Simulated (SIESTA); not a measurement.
## TlBr under changes of volume

One of the cells (31.522 Å³/atom); the others are scaled copies at fixed shape and fractional positions:

```
Tl Br
1.0
     3.98000    0.00000    0.00000
     0.00000    3.98000    0.00000
     0.00000    0.00000    3.98000
Tl Br
1 1
Direct
  0.00000 0.00000 0.00000
  0.50000 0.50000 0.50000
```

- Program: SIESTA 5.4.2
- Functional: LDA
- Potentials or basis: PseudoDojo 0.4 standard (LDA files)
- Basis: DZP (energy shift 0.003 Ry; two zetas on semicore shells)
- Grid cutoff: 500 Ry
- Energy shift: 0.003 Ry
- k mesh: 7 × 7 × 7
- Occupations: fermi-dirac, width 0.05 eV
- Spin: no spin polarisation

```tsv
volume (Å³/atom)	energy over the lowest point (meV/atom)	pressure (GPa)	gap on the mesh (eV)
29.631	0.00	-1.1	2.10
30.262	5.62	-1.7	2.13
30.892	?	?	?
31.522	22.77	-2.6	2.18
32.153	33.81	-3.0	2.20
32.783	46.29	-3.3	2.22
33.414	60.00	-3.6	2.24
```

What does the run at 30.892 Å³/atom give?

Energy over the lowest point 13.30 meV/atom; pressure -2.2 GPa; gap on the mesh 2.15 eV.

Worked out: A Birch-Murnaghan fit of order 3 (a polynomial in V^(-2/3)) to the other rows has no minimum within the range. It gives 13.29 meV/atom at 30.892 Å³/atom, against the run's 13.30, and -dE/dV = -2.2 GPa, against -2.2. A straight line through the other rows of the gap, of slope 1.16 eV per unit of ln V (its deformation potential), gives 2.15 eV, against the run's 2.15.

Energies are extrapolated to zero smearing.

Caveats: spin-orbit coupling is left out, which as a rule narrows the gap of such compounds by several tenths of an eV; an odd mesh through Γ misses points on the zone boundary, where band edges often lie; the basis of atomic orbitals isn't converged, which shifts pressures, moduli and gaps.

Run times: 7 timed runs behind this (LDA single point; inputs of 2 atoms) took 22 to 27 s of wall time each (median 24 s), on one thread of Intel Xeon 6975P-C (Granite Rapids). Launch command of the longest: `siesta TlBr.fdf > TlBr.out 2>&1`. The hosts were shared, so the times are rough.
